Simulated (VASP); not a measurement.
A run of VASP 6.6.1 is set up as follows.

File INCAR:

```
PREC = Accurate ; ENCUT = 520
EDIFF = 1E-7 ; ISMEAR = 0
SIGMA = 0.03 ; LREAL = Auto
LASPH = T ; NELM = 80
ALGO = Normal ; ISIF = 2
LWAVE = F ; LCHARG = F
LDIPOL = T ; IDIPOL = 3
DIPOL = 0.5 0.5 0.500 ; GGA = PS
LVHAR = T ; LVACPOTAV = T
ICORELEVEL = 1 ; LUSENCCL = F
```

Contents of KPOINTS:

```
regular mesh
0
Gamma
  9 5 1
```

Contents of POSCAR:

```
Ga2O3
1.0
    3.0491480000      0.0000000000      0.0000000000
   -1.5245740000      6.1372189100      0.0000000000
    0.0000000000      0.0000000000     30.7028017600
O Ga
18 12
Direct
    0.9593741000      0.9187482000      0.2442773800
    0.6448266700      0.2896533400      0.2712505100
    0.3346187200      0.6692374500      0.3045639000
    0.0023144000      0.0046288100      0.3276716500
    0.6921064600      0.3842129200      0.3609850400
    0.3775590300      0.7551180600      0.3879581700
    0.0716851400      0.1433702800      0.4281596100
    0.7571377100      0.5142754200      0.4551327400
    0.4469297700      0.8938595300      0.4884461300
    0.1146254500      0.2292508900      0.5115538700
    0.8044175000      0.6088350000      0.5448672600
    0.4898700700      0.9797401400      0.5718403900
    0.1839961800      0.3679923700      0.6120418300
    0.8694487500      0.7388975100      0.6390149600
    0.5592408100      0.1184816200      0.6723283500
    0.2269364900      0.4538729800      0.6954361000
    0.9167285400      0.8334570900      0.7287494900
    0.6021811100      0.2043622300      0.7557226200
    0.2257617100      0.4515234300      0.2618412600
    0.4888810200      0.9777620300      0.2819456500
    0.8480521100      0.6961042200      0.3502899000
    0.1111714100      0.2223428300      0.3703942900
    0.3380727600      0.6761455100      0.4457234800
    0.6011920600      0.2023841200      0.4658278800
    0.9603631500      0.9207263100      0.5341721200
    0.2234824600      0.4469649100      0.5542765200
    0.4503838000      0.9007676000      0.6296057100
    0.7135031000      0.4270062000      0.6497101000
    0.0726742000      0.1453483900      0.7180543500
    0.3357935000      0.6715870000      0.7381587400
```

Potentials or basis: VASP PAW PBE potentials, release 64 (O, Ga_d).

Command:

```sh
$ cat potpaw_PBE.64/O/POTCAR potpaw_PBE.64/Ga_d/POTCAR > POTCAR
$ mpirun -np 1 vasp_std > vasp.out
```

**Question.** What does it give for the band gap on the k mesh?

**Answer.** 0.08 eV, indirect (least direct gap 0.26 eV).

**Question.** What does it give for the ionisation potential of the upper face?

**Answer.** 6.20 eV.

**Question.** Predict the largest force.

**Answer.** 2.411 eV/Å.

Forces in eV/Å, atoms in the order of the input:
```
O    0.000 -0.071  0.765
O    0.000  1.464 -1.293
O    0.000 -0.873  0.159
O    0.000  0.397  0.683
O    0.000  0.028 -0.092
O    0.000 -0.021 -0.065
O    0.000  0.023  0.062
O    0.000  0.014 -0.014
O    0.000 -0.011 -0.013
O    0.000  0.011  0.013
O    0.000 -0.014  0.014
O    0.000 -0.023 -0.062
O    0.000  0.021  0.065
O    0.000 -0.028  0.092
O    0.000 -0.397 -0.683
O    0.000  0.873 -0.159
O    0.000 -1.464  1.293
O    0.000  0.071 -0.765
Ga   0.000  0.537  1.617
Ga   0.000 -1.404 -1.961
Ga   0.000  0.134 -0.016
Ga   0.000 -0.208  0.082
Ga   0.000  0.003  0.027
Ga   0.000 -0.016 -0.015
Ga   0.000  0.016  0.015
Ga   0.000 -0.003 -0.027
Ga   0.000  0.208 -0.082
Ga   0.000 -0.134  0.016
Ga   0.000  1.404  1.961
Ga   0.000 -0.537 -1.617
```

Caveat: the PAW data sets were made with another functional, which shifts forces and pressure a little. PBEsol gaps usually lie below the measured ones, often by a third to a half.

Timing: the PBEsol single point behind this (30 atoms in its input) needed 23 min on one NVIDIA H100 GPU, with one MPI rank of AMD EPYC 7R13 (Zen 3). The host and GPU were shared, so the time is rough.
